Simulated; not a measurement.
A run of the program is set up as follows.

File input.yaml:

```yaml
crystal:
  lattice:
    - [0.0, 2.97239522, 2.97239522]
    - [2.97239522, 0.0, 2.97239522]
    - [2.97239522, 2.97239522, 0.0]
  atoms:
    - { symbol: Te, position: [0.5, 0.5, 0.5] }
    - { symbol: Mg, position: [0.0, 0.0, 0.0] }
hamiltonian:
  xc: pbe
  pseudopotentials: { kind: paw }
kpoints:
  mp_grid: { grid: [8, 8, 8] }
scf:
  occupations: { method: gaussian, width: 0.024 }
output:
  forces: true
  stress: true
  eigenvalues: true
```

Potentials or basis: built-in PAW.

The run is started by

```sh
$ dft run input.yaml --threads 2 --pin off --max-ram 5632MiB --backend cpu --events-out ev --progress --plain --runs-dir out
```

Q: What does it give for the band gap on the k mesh?

A: 0.46 eV, indirect (least direct gap 2.20 eV).

Q: Estimate the pressure.

A: 0.7 GPa.

Caveat: spin-orbit coupling is left out, which moves the levels of the heavy elements. A k mesh can miss the band edges.

Timing: the PBE single point behind this (2 atoms in its input) took 0.83 s of wall time on 2 threads of Arm Neoverse V2, with a peak memory of 0.3 GiB. The host was shared, and the program was a development build.
